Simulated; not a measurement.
# ZrS: properties at the relaxed cell

The task here is to estimate one member of a computed series from the others.

The COD entry's cell or inner coordinates are ideal or old and differ from later refinements, so a difference from it is no clean test against experiment.

Computed with an electronic-structure code (DFT r2SCAN, scalar-relativistic, plane waves, PAW, unless a step's input says otherwise).

1 further run of the same task is left out (set aside as unsound or not needed).

**The starting structure**

It takes space group Fm-3m (No. 225, cubic). The conventional cell has a = 5.225 Å, b = 5.225 Å, c = 5.225 Å, α = 90.00°, β = 90.00°, γ = 90.00°. Around Zr (site symmetry m-3m) lie 6 S at 2.61 Å. Around S (site symmetry m-3m) lie 6 Zr at 2.61 Å.

Structure file:

```cif
data_structure
_symmetry_space_group_name_H-M 'Fm-3m'
_symmetry_Int_Tables_number 225
_cell_length_a 5.2249
_cell_length_b 5.2249
_cell_length_c 5.2249
_cell_angle_alpha 90.000
_cell_angle_beta 90.000
_cell_angle_gamma 90.000
_cell_volume 142.64
loop_
_atom_site_label
_atom_site_type_symbol
_atom_site_symmetry_multiplicity
_atom_site_Wyckoff_symbol
_atom_site_fract_x
_atom_site_fract_y
_atom_site_fract_z
_atom_site_occupancy
Zr1 Zr 4 a 0.00000 0.00000 0.00000 1
S1 S 4 b 0.50000 0.00000 0.00000 1
```

This cell was relaxed beforehand with the same method: volume 17.83 Å³/atom, gap on the mesh none (metal).

Set-up of the first run:

The input, input.yaml:

```yaml
crystal:
  lattice:
    - [0.0, 2.6124645028, 2.6124645028]
    - [2.6124645028, 0.0, 2.6124645028]
    - [2.6124645028, 2.6124645028, 0.0]
  atoms:
    - { symbol: Zr, position: [0.0, 0.0, 0.0] }
    - { symbol: S, position: [0.5, 0.5, 0.5] }
basis:
  ecutwfc: 500
kpoints:
  mp_grid: { grid: [14, 14, 14] }
  band_path:
    path:
      - [[0.0, 0.0, 0.0], [0.5, 0.0, 0.5], [0.625, 0.25, 0.625]]
      - [[0.375, 0.375, 0.75], [0.0, 0.0, 0.0], [0.5, 0.5, 0.5], [0.5, 0.25, 0.75], [0.5, 0.0, 0.5]]
    npoints: 14
hamiltonian:
  xc: r2scan
scf:
  occupations: { method: gaussian, width: 0.1 }
  n_extra_bands: 6
output:
  forces: true
  stress: true
  eigenvalues: true
  populations: true
  dos: { projected: true, de: 0.02, nscf_kmesh: { grid: [21, 21, 21] } }
  bader: true
```

On the command line:

```
$ dft run input.yaml --threads 1 --pin off --max-ram 2560MiB --backend cpu --events-out ev --progress --plain --runs-dir out
```

Among the steps run: Electronic structure at the relaxed geometry; Back to the database's cell; Volume × 0.97; Point at V/V0 = 1.03; Volume × 0.94; Volume × 1.06; Point at V/V0 = 0.91; Point at V/V0 = 1.10; Volume × 0.88.

One of the session's tables, all rows but one given; the rest of the session is left out.

It belongs to the step «Fit of the equation of state». 

```
volume (Å³/atom)  energy above the lowest point (meV/atom)  pressure (GPa)
          15.690                                     140.3           23.65
          16.225                                      74.2           16.21
          16.760                                      31.0            9.89
          17.295                                       7.2            4.52
          17.830                                       0.0           -0.04
          18.365                                         ?               ?
          18.900                                      25.6           -7.19
          19.613                                      66.0          -10.80
```

Q: Estimate the row for volume (Å³/atom) = 18.365 from the others.

Worked estimate for «energy above the lowest point (meV/atom)». A straight line through the neighbours (17.830, 0.0) and (18.900, 25.6) gives 0.0 + (25.6 − 0.0) × (18.365 − 17.830) / (18.900 − 17.830) = 12.8; a parabola fitted to 4 rows on both sides gives 7.1.

The run gave: energy above the lowest point (meV/atom): 6.8; pressure (GPa): -3.91. In «energy above the lowest point (meV/atom)» the line misses by +6.0 and the parabola by +0.3.

Wall time of the runs with 2 atoms in the input, where recorded: r2SCAN single point (9 runs), 4.2 to 25 s each; r2SCAN cell relaxation, 30 s. They ran on one thread of Arm Neoverse V2 or Intel Xeon Platinum 8559C (Emerald Rapids). The times give a sense of scale, and aren't a controlled comparison. The hosts were shared, and the program was a development build.
